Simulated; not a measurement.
Input and command of a calculation (plane waves; scalar-relativistic PAW potentials unless the input names others):

```yaml
crystal:
  lattice:
    - [0.0, 2.6977281623, 2.6977281623]
    - [2.6977281623, 0.0, 2.6977281623]
    - [2.6977281623, 2.6977281623, 0.0]
  atoms:
    - { symbol: Al, position: [0.0, 0.0, 0.0] }
    - { symbol: P, position: [0.75, 0.75, 0.75] }
basis:
  ecutwfc: 420
kpoints:
  mp_grid: { grid: [10, 10, 10] }
hamiltonian:
  xc: lda
scf:
  occupations: { method: fixed }
  max_iter: 50
output:
  forces: true
  eigenvalues: true
  stress: true
magnetization:
  spin_polarized: many
```

```bash
dft run input.yaml --threads 1 --pin off --max-ram 3072MiB --backend cpu --events-out ev --progress --plain --runs-dir out
```

Q: What is wrong with this input?

A: The program refuses it, because of a value of the wrong type (magnetization.spin_polarized: not typed → "many"). Without that key it is accepted.

Abridged log:
```
Error: YAML parse error: error: line 23 column 19: invalid boolean (strict mode expects true/false)
  --> <input>:23:19
   |
21 |   stress: true
22 | magnetization:
23 |   spin_polarized: many
   |                   ^ invalid boolean (strict mode expects true/false)
```